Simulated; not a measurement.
## ZrW2, a database entry at a rescaled volume

```
CELL_PARAMETERS angstrom
0.00000 3.78165 3.78165
3.78165 0.00000 3.78165
3.78165 3.78165 0.00000
ATOMIC_POSITIONS crystal
W 0.62500 0.62500 0.62500
W 0.12500 0.62500 0.62500
W 0.62500 0.62500 0.12500
W 0.62500 0.12500 0.62500
Zr 0.00000 0.00000 0.00000
Zr 0.25000 0.25000 0.25000
```

Single point with PBE, no spin polarisation. Cutoff 420 eV, PAW datasets, 8×8×8 Γ-centred k mesh, fermi-dirac filling (width 0.1 eV).

(1) How is the charge shared?

(2) Is it stable against the elements?

(3) What happens at the Fermi level?

(4) What do density and ELF say about some of the short contacts?

Origin: a database entry at a rescaled volume.

Results:

(1) Bader charges in e: Zr +1.38, W -0.69. In the mean Zr gives up most and W takes most.

(2) -0.13 eV an atom against the elements' usual phases (free molecules for gases, crystals otherwise, with no correction for O₂ or N₂), so it is bound against them; other compounds may still compete. Relaxing would lower it.

(3) It is a metal, with about 2.8 states/eV a cell as the mean within 0.25 eV of the Fermi level, mostly W d (56 %) and Zr d (29 %).

(4) W–W at 2.67 Å: least valence density 0.45 e/Å³ and ELF 0.32 there. W–Zr at 3.14 Å: least valence density 0.21 e/Å³ and ELF 0.26 there. Zr–Zr at 3.27 Å: least valence density 0.14 e/Å³ and ELF 0.15 there. Both are smooth PAW fields, read partly inside the augmentation spheres.

The run behind this (6 atoms in its input) took 50 s of wall time on one thread (processor not recorded). The program was a development build.
